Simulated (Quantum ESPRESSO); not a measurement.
# DyN (Fm-3m) in Quantum ESPRESSO: equation of state, part 2 of 2

Quantum ESPRESSO 7.5. The steps go on from the part before.

## (4) Single point, PBE, collinear spin, ferromagnetic start, 14.46 Å³/atom

pw.in

```
&CONTROL
  calculation = 'scf'
  prefix = 'pwscf'
  outdir = './tmp'
  pseudo_dir = './pseudo'
  tprnfor = .true.
  tstress = .true.
  disk_io = 'nowf'
/
&SYSTEM
  ibrav = 0
  nat = 2
  ntyp = 2
  ecutwfc = 60
  ecutrho = 480
  nbnd = 22
  occupations = 'smearing'
  smearing = 'fd'
  degauss = 0.00367493
  nspin = 2
  starting_magnetization(1) = 0.25
  starting_magnetization(2) = 0
/
&ELECTRONS
  conv_thr = 4d-10
  electron_maxstep = 120
  mixing_beta = 0.3
/
ATOMIC_SPECIES
Dy   162.5000 Dy.paw.z_20.atompaw.wentzcovitch.v1.2.upf
N     14.0070 N.pbe-n-radius_5.UPF
CELL_PARAMETERS angstrom
   0.0000000000    2.4360397725    2.4360397725
   2.4360397725    0.0000000000    2.4360397725
   2.4360397725    2.4360397725    0.0000000000
ATOMIC_POSITIONS crystal
Dy     0.0000000000    0.0000000000    0.0000000000
N      0.5000000000    0.5000000000    0.5000000000
K_POINTS automatic
9 9 9 0 0 0
```

Potentials or basis: SSSP 1.3 efficiency PBE.

The run is started by

```sh
$ OMP_NUM_THREADS=1 pw.x -in pw.in > pw.out
```

pw.out:

```text
This program is part of the open-source Quantum ESPRESSO suite
     for quantum simulation of materials; please cite
         "P. Giannozzi et al., J. Phys.:Condens. Matter 21 395502 (2009);
         "P. Giannozzi et al., J. Phys.:Condens. Matter 29 465901 (2017);
         "P. Giannozzi et al., J. Chem. Phys. 152 154105 (2020);
     in publications or presentations arising from this work. More details at

     file Dy.paw.z_20.atompaw.wentzcovitch.v1.2.upf: wavefunction(s)  6S 0P 5D 0D 4F 0F renormalized
     Message from routine setup:
     using ibrav=0 with symmetry is DISCOURAGED, use correct ibrav instead

     G-vector sticks info
     --------------------
     sticks:   dense  smooth     PW     G-vecs:    dense   smooth      PW
     Sum        1393     703    211                34621    12195    2085

     Using Slab Decomposition

     bravais-lattice index     =            0
     lattice parameter (alat)  =       6.5103  a.u.
     unit-cell volume          =     195.1101 (a.u.)^3
     number of atoms/cell      =            2
     number of atomic types    =            2
     number of electrons       =        25.00
     number of Kohn-Sham states=           22
     kinetic-energy cutoff     =      60.0000  Ry
     charge density cutoff     =     480.0000  Ry
     scf convergence threshold =      4.0E-10
     mixing beta               =       0.3000
     number of iterations used =            8  plain     mixing
     Exchange-correlation= PBE
                           (   1   4   3   4   0   0   0)

     celldm(1)=   6.510259  celldm(2)=   0.000000  celldm(3)=   0.000000
     celldm(4)=   0.000000  celldm(5)=   0.000000  celldm(6)=   0.000000

     crystal axes: (cart. coord. in units of alat)
               a(1) = (   0.000000   0.707107   0.707107 )
               a(2) = (   0.707107   0.000000   0.707107 )
               a(3) = (   0.707107   0.707107   0.000000 )

     reciprocal axes: (cart. coord. in units 2 pi/alat)
               b(1) = ( -0.707107  0.707107  0.707107 )
               b(2) = (  0.707107 -0.707107  0.707107 )
               b(3) = (  0.707107  0.707107 -0.707107 )

     PseudoPot. # 1 for Dy read from file:
     Dy.paw.z_20.atompaw.wentzcovitch.v1.2.upf
     Pseudo is Projector augmented-wave + core cor, Zval = 20.0
     Generated using ATOMPAW code
     Shape of augmentation charge: BESSEL
     Using radial grid of 1112 points,  8 beta functions with:
                l(1) =   0
                l(2) =   0
                l(3) =   1
                l(4) =   1
                l(5) =   2
                l(6) =   2
                l(7) =   3
                l(8) =   3
     Q(r) pseudized with 0 coefficients

     PseudoPot. # 2 for N  read from file:
     N.pbe-n-radius_5.UPF
     Pseudo is Ultrasoft + core correction, Zval =  5.0
     Generated using "atomic" code by A. Dal Corso  v.5.1
     Using radial grid of 1085 points,  4 beta functions with:
                l(1) =   0
                l(2) =   0
                l(3) =   1
                l(4) =   1
     Q(r) pseudized with 0 coefficients

     atomic species   valence    mass     pseudopotential
     Dy               20.00   162.50000     Dy( 1.00)
     N                 5.00    14.00700     N ( 1.00)

     Starting magnetic structure
     atomic species   magnetization
     Dy              0.250
     N               0.000

     48 Sym. Ops., with inversion, found

   Cartesian axes

     site n.     atom                  positions (alat units)
         1        Dy     tau(   1) = (   0.0000000   0.0000000   0.0000000  )
         2        N      tau(   2) = (   0.7071068   0.7071068   0.7071068  )

     number of k points=    35  Fermi-Dirac smearing, width (Ry)=  0.0037
                       cart. coord. in units 2pi/alat
        k(    1) = (   0.0000000   0.0000000   0.0000000), wk =   0.0013717
        k(    2) = (   0.0785674   0.0785674  -0.0785674), wk =   0.0109739
        k(    3) = (   0.1571348   0.1571348  -0.1571348), wk =   0.0109739
        k(    4) = (   0.2357023   0.2357023  -0.2357023), wk =   0.0109739
        k(    5) = (   0.3142697   0.3142697  -0.3142697), wk =   0.0109739
        k(    6) = (   0.1571348   0.0000000  -0.0000000), wk =   0.0082305
[... 27 lines left out ...]
        k(   34) = (  -0.0000000  -0.4714045   0.6285394), wk =   0.0329218
        k(   35) = (  -0.0785674  -0.3928371   0.7071068), wk =   0.0329218

     Dense  grid:    34621 G-vectors     FFT dimensions: (  45,  45,  45)

     Smooth grid:    12195 G-vectors     FFT dimensions: (  36,  36,  36)

     Generating pointlists ...
     new r_m :   0.2917 (alat units)  1.8989 (a.u.) for type    1
     new r_m :   0.2917 (alat units)  1.8989 (a.u.) for type    2

     Initial potential from superposition of free atoms

     starting charge      24.9962, renormalised to      25.0000
     Starting wfcs are   36 randomized atomic wfcs

     Self-consistent Calculation

     iteration #  1     ecut=    60.00 Ry     beta= 0.30
     Davidson diagonalization with overlap
     ethr =  1.00E-02,  avg # of iterations =  6.1

     total energy              =    -797.44180310 Ry
     estimated scf accuracy    <       0.82083436 Ry

     total magnetization       =     5.11 Bohr mag/cell
     absolute magnetization    =     5.22 Bohr mag/cell

     iteration #  2     ecut=    60.00 Ry     beta= 0.30
     Davidson diagonalization with overlap
     ethr =  3.28E-03,  avg # of iterations =  1.6

     total energy              =    -797.16934885 Ry
     estimated scf accuracy    <       1.96627080 Ry

     total magnetization       =     3.75 Bohr mag/cell
     absolute magnetization    =     3.75 Bohr mag/cell
[... 161 lines left out ...]
     iteration # 19     ecut=    60.00 Ry     beta= 0.30
     Davidson diagonalization with overlap
     ethr =  1.37E-10,  avg # of iterations =  1.2

     total energy              =    -797.69210314 Ry
     estimated scf accuracy    <          7.1E-10 Ry

     total magnetization       =     5.02 Bohr mag/cell
     absolute magnetization    =     5.03 Bohr mag/cell

     iteration # 20     ecut=    60.00 Ry     beta= 0.30
     Davidson diagonalization with overlap
     ethr =  2.86E-12,  avg # of iterations =  3.7

     Magnetic moment per site  (integrated on atomic sphere of radius R)
     atom   1 (R=0.292)  charge= 16.4875  magn=  4.8871
     atom   2 (R=0.292)  charge=  5.2458  magn=  0.0647

     End of self-consistent calculation

 ------ SPIN UP ------------

          k = 0.0000 0.0000 0.0000 (  1471 PWs)   bands (ev):

   -30.8679  -6.1008  -6.1008  -6.1008   2.1399  12.0312  12.0312  12.0312
    12.1839  12.1839  12.1839  12.8985  15.7583  15.7583  15.7583  18.5392
    18.5392  18.5392  19.2542  20.6681  20.6681  27.1248

          k = 0.0786 0.0786-0.0786 (  1501 PWs)   bands (ev):

   -30.8579  -6.2572  -6.1117  -6.1117   2.3697  11.9873  12.0458  12.0458
    12.1665  12.1665  12.1845  12.9077  14.9630  15.2681  15.2681  18.6952
    18.8836  18.8836  20.0210  21.3537  21.3537  27.9175

          k = 0.1571 0.1571-0.1571 (  1525 PWs)   bands (ev):

   -30.8327  -6.6245  -6.1389  -6.1389   2.9350  11.8354  12.0905  12.0905
    12.1326  12.1326  12.1860  12.9252  13.6714  14.3507  14.3507  19.0936
    19.7671  19.7671  21.4829  22.8898  22.8898  29.7472

          k = 0.2357 0.2357-0.2357 (  1528 PWs)   bands (ev):
[... 179 lines left out ...]
          k =-0.0000-0.4714 0.6285 (  1533 PWs)   bands (ev):

   -30.7552  -6.8490  -6.6711  -6.4362   3.0618  11.8526  12.0095  12.0606
    12.3443  12.3685  12.3980  13.0798  13.4787  13.8102  14.1069  17.9919
    21.3593  23.2187  23.7078  24.5227  27.1132  28.3929

          k =-0.0786-0.3928 0.7071 (  1543 PWs)   bands (ev):

   -30.7563  -6.8192  -6.6682  -6.4724   3.1803  11.7954  12.0392  12.0515
    12.3420  12.3687  12.4332  13.0759  13.2070  13.7751  13.8953  19.0196
    20.2316  23.1216  23.7862  24.8046  27.6138  28.9887

 ------ SPIN DOWN ----------

          k = 0.0000 0.0000 0.0000 (  1471 PWs)   bands (ev):

   -28.7303  -4.5425  -4.5425  -4.5425   2.3063  14.3879  14.3879  14.3879
    15.3371  16.8196  16.8196  16.8196  17.1713  17.1713  17.1713  19.0047
    19.0047  19.0047  19.5005  21.3408  21.3408  27.2557

          k = 0.0786 0.0786-0.0786 (  1501 PWs)   bands (ev):

   -28.7184  -4.7388  -4.5545  -4.5545   2.5664  13.9755  14.2406  14.2406
    15.3419  16.7230  16.7689  16.7689  16.8207  16.8470  16.8470  19.1790
    19.3861  19.3861  20.2728  22.0284  22.0284  28.0758

          k = 0.1571 0.1571-0.1571 (  1525 PWs)   bands (ev):

   -28.6881  -5.1871  -4.5848  -4.5848   3.1875  12.9638  13.8440  13.8440
    15.3759  16.2758  16.3840  16.3840  16.6905  16.6905  16.8233  19.5904
    20.3211  20.3211  21.7244  23.5720  23.5720  30.0148

          k = 0.2357 0.2357-0.2357 (  1528 PWs)   bands (ev):
[... 179 lines left out ...]
          k =-0.0000-0.4714 0.6285 (  1533 PWs)   bands (ev):

   -28.5952  -5.4151  -5.2207  -4.9370   3.2482  13.2786  14.0461  14.0931
    15.6239  15.9217  15.9477  16.0842  16.5503  16.5992  16.9034  18.5696
    21.8375  23.9213  24.4251  25.3138  27.6173  28.9214

          k =-0.0786-0.3928 0.7071 (  1543 PWs)   bands (ev):

   -28.5965  -5.3902  -5.2039  -4.9882   3.3845  12.9757  13.9460  14.0441
    15.6170  15.9421  15.9440  16.0552  16.5821  16.5958  16.8763  19.5191
    20.7011  23.8298  24.5096  25.5901  28.1119  29.5183

     the Fermi energy is    15.9995 ev

!    total energy              =    -797.69210314 Ry
     estimated scf accuracy    <          3.4E-10 Ry
     smearing contrib. (-TS)   =      -0.00483789 Ry
     internal energy E=F+TS    =    -797.68726525 Ry

     The total energy is F=E-TS. E is the sum of the following terms:
     one-electron contribution =    -130.18570809 Ry
     hartree contribution      =      81.22806722 Ry
     xc contribution           =     -33.58322145 Ry
     ewald contribution        =    -235.31415572 Ry
     one-center paw contrib.   =    -479.83224721 Ry

     total magnetization       =     5.02 Bohr mag/cell
     absolute magnetization    =     5.03 Bohr mag/cell

     convergence has been achieved in  20 iterations

     Forces acting on atoms (cartesian axes, Ry/au):

     atom    1 type  1   force =     0.00000000    0.00000000   -0.00000000
     atom    2 type  2   force =     0.00000000   -0.00000000   -0.00000000

     Total force =     0.000000     Total SCF correction =     0.000000

     Computing stress (Cartesian axis) and pressure

          total   stress  (Ry/bohr**3)                   (kbar)     P=       15.55
   0.00010569  -0.00000000  -0.00000000           15.55       -0.00       -0.00
  -0.00000000   0.00010569  -0.00000000           -0.00       15.55       -0.00
  -0.00000000  -0.00000000   0.00010569           -0.00       -0.00       15.55

=------------------------------------------------------------------------------=
   JOB DONE.
=------------------------------------------------------------------------------=
```

Run time: 2.4 min. Hardware: 1 thread of Arm Neoverse V1, shared host; peak memory 0.41 GiB.

What came out:

| Quantity | Value |
| --- | --- |
| Free energy | -10853.1540 eV |
| Pressure | 1.6 GPa |
| Band gap on the k mesh | none (metal or under the smearing width) |
| Net moment | 5.02 μB per cell |
| Absolute moment | 5.03 μB per cell |
| Site moments | Dy +4.89; N +0.06 μB |
| Valence electrons inside the program's atomic spheres | Dy 16.49; N 5.25 |

Caveat: the magnetic or orbital state may not be the lowest; spin-orbit coupling is left out, which moves the levels of the heavy elements; without U or exact exchange the f levels are misplaced, which can close gaps and shift moments and volumes.

## (5) Single point, PBE, collinear spin, ferromagnetic start, 14.75 Å³/atom

pw.in, as its differences from that of step 4:

```diff
@@ -32,5 +32,5 @@
 CELL_PARAMETERS angstrom
-   0.0000000000    2.4360397725    2.4360397725
-   2.4360397725    0.0000000000    2.4360397725
-   2.4360397725    2.4360397725    0.0000000000
+   0.0000000000    2.4525000000    2.4525000000
+   2.4525000000    0.0000000000    2.4525000000
+   2.4525000000    2.4525000000    0.0000000000
 ATOMIC_POSITIONS crystal
```

The run is started by

```sh
$ OMP_NUM_THREADS=1 pw.x -in pw.in > pw.out
```

It took 2.6 min on 1 thread of Arm Neoverse V1, shared host; peak memory 0.42 GiB.

Results (log left out):

| Item | Value |
| --- | --- |
| Free energy | -10853.1547 eV |
| Pressure | -1.4 GPa |
| Band gap on the k mesh | none (metal or under the smearing width) |
| Net moment | 5.02 μB per cell |
| Absolute moment | 5.03 μB per cell |
| Site moments | Dy +4.88; N +0.07 μB |
| Valence electrons inside the program's atomic spheres | Dy 16.53; N 5.26 |

Caveat: the magnetic or orbital state may not be the lowest; spin-orbit coupling is left out, which moves the levels of the heavy elements; without U or exact exchange the f levels are misplaced, which can close gaps and shift moments and volumes.

## (6) Single point, PBE, collinear spin, ferromagnetic start, 15.05 Å³/atom

pw.in, as its differences from that of step 5:

```diff
@@ -32,5 +32,5 @@
 CELL_PARAMETERS angstrom
-   0.0000000000    2.4525000000    2.4525000000
-   2.4525000000    0.0000000000    2.4525000000
-   2.4525000000    2.4525000000    0.0000000000
+   0.0000000000    2.4687421952    2.4687421952
+   2.4687421952    0.0000000000    2.4687421952
+   2.4687421952    2.4687421952    0.0000000000
 ATOMIC_POSITIONS crystal
```

Potentials or basis: SSSP 1.3 efficiency PBE.

The run is started by

```sh
$ OMP_NUM_THREADS=1 pw.x -in pw.in > pw.out
```

Wall time 2.8 min (1 thread of Arm Neoverse V1, shared host); peak memory 0.42 GiB.

Results (log left out):

- Free energy: -10853.1451 eV
- Pressure: -4.0 GPa
- Band gap on the k mesh: none (metal or under the smearing width)
- Net moment: 5.02 μB per cell
- Absolute moment: 5.02 μB per cell
- Site moments: Dy +4.88; N +0.07 μB
- Valence electrons inside the program's atomic spheres: Dy 16.56; N 5.27

Caveat: the magnetic or orbital state may not be the lowest; spin-orbit coupling is left out, which moves the levels of the heavy elements; without U or exact exchange the f levels are misplaced, which can close gaps and shift moments and volumes.

## (7) Single point, PBE, collinear spin, ferromagnetic start, 15.34 Å³/atom

pw.in, as its differences from that of step 6:

```diff
@@ -32,5 +32,5 @@
 CELL_PARAMETERS angstrom
-   0.0000000000    2.4687421952    2.4687421952
-   2.4687421952    0.0000000000    2.4687421952
-   2.4687421952    2.4687421952    0.0000000000
+   0.0000000000    2.4847734379    2.4847734379
+   2.4847734379    0.0000000000    2.4847734379
+   2.4847734379    2.4847734379    0.0000000000
 ATOMIC_POSITIONS crystal
```

The run is started by

```sh
$ OMP_NUM_THREADS=1 pw.x -in pw.in > pw.out
```

Run time: 2.5 min. Hardware: 1 thread of Arm Neoverse V1, shared host; peak memory 0.43 GiB.

It converged, with:

```yaml
Free_energy: -10853.1264 eV
Pressure: -6.5 GPa
Band_gap_on_the_k_mesh: none (metal or under the smearing width)
Net_moment: 5.02 μB per cell
Absolute_moment: 5.02 μB per cell
Site_moments: Dy +4.87; N +0.07 μB
Valence_electrons_inside_the_program's_atomic_spheres: Dy 16.60; N 5.28
```

Caveat: the magnetic or orbital state may not be the lowest; spin-orbit coupling is left out, which moves the levels of the heavy elements; without U or exact exchange the f levels are misplaced, which can close gaps and shift moments and volumes.

## (8) Single point, PBE, collinear spin, ferromagnetic start, 15.64 Å³/atom

pw.in, as its differences from that of step 7:

```diff
@@ -32,5 +32,5 @@
 CELL_PARAMETERS angstrom
-   0.0000000000    2.4847734379    2.4847734379
-   2.4847734379    0.0000000000    2.4847734379
-   2.4847734379    2.4847734379    0.0000000000
+   0.0000000000    2.5006004470    2.5006004470
+   2.5006004470    0.0000000000    2.5006004470
+   2.5006004470    2.5006004470    0.0000000000
 ATOMIC_POSITIONS crystal
```

The run is started by

```sh
$ OMP_NUM_THREADS=1 pw.x -in pw.in > pw.out
```

Run time: 2.4 min. Hardware: 1 thread of Arm Neoverse V1, shared host; peak memory 0.44 GiB.

The run converged. Its results:

```yaml
Free_energy: -10853.0993 eV
Pressure: -8.6 GPa
Band_gap_on_the_k_mesh: none (metal or under the smearing width)
Net_moment: 5.02 μB per cell
Absolute_moment: 5.02 μB per cell
Site_moments: Dy +4.87; N +0.07 μB
Valence_electrons_inside_the_program's_atomic_spheres: Dy 16.63; N 5.29
```

Caveat: the magnetic or orbital state may not be the lowest; spin-orbit coupling is left out, which moves the levels of the heavy elements; without U or exact exchange the f levels are misplaced, which can close gaps and shift moments and volumes.

## (9) Equation of state, PBE, collinear spin, ferromagnetic start

Potentials or basis: SSSP 1.3 efficiency PBE.

This step only gathers the single runs of the series.

What came out:

```yaml
Equilibrium_volume: 14.62 Å³/atom
Bulk_modulus: 145 GPa
Pressure_derivative_of_the_bulk_modulus: 4.3
```

Energy against volume, from the lowest point:
```tsv
volume (Å³/atom)	energy (meV/atom)
13.866	18.83
14.161	6.41
14.456	0.36
14.751	0.00
15.046	4.77
15.341	14.16
15.636	27.71
```

Caveat: the magnetic or orbital state may not be the lowest; spin-orbit coupling is left out, which moves the levels of the heavy elements; without U or exact exchange the f levels are misplaced, which can close gaps and shift moments and volumes. The state reached can hang on the start; a lower one may exist.
